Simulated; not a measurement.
## MnS: equation of state with r2SCAN

The system is MnS.

```
CELL_PARAMETERS angstrom
3.95358 0.00000 0.00000
-1.97679 3.42390 0.00000
0.00000 0.00000 6.34253
ATOMIC_POSITIONS crystal
Mn 0.66667 0.33333 0.49884
Mn 0.33333 0.66667 0.99884
S 0.33333 0.66667 0.62615
S 0.66667 0.33333 0.12615
```

The cell is a database's computed one.

```yaml
Program: an electronic-structure code
Task: equation of state
Functional: r2SCAN
Potentials_or_basis: all-electron LAPW, scalar-relativistic
Basis_error_allowed: 0.002 eV/atom
k_mesh: 8 × 8 × 4
Occupations: fermi-dirac, width 0.05 eV
Spin: collinear spin, ferromagnetic start
Starting_moments: "[4.0, 4.0, 0.0, 0.0] μB"
```

The equilibrium volume is 22.53 Å³/atom. The bulk modulus at fixed shape and positions is 66 GPa. The pressure derivative of the bulk modulus is 4.1.

Energy against volume, from the lowest point:
```tsv
volume (Å³/atom)	energy (meV/atom)
20.176	60.11
20.606	38.60
21.035	22.32
21.464	10.75
21.893	3.41
22.323	0.00
22.752	0.08
```

All runs of the series together: 2.7 min on 4 threads of Intel(R) Xeon(R) Platinum 8488C (Sapphire Rapids), on a shared host.

Caveat: the magnetic or orbital state may not be the lowest; the cell was scaled at fixed shape and fractional positions, which overstates the stiffness of a crystal with free parameters, most of all of layers and chains.
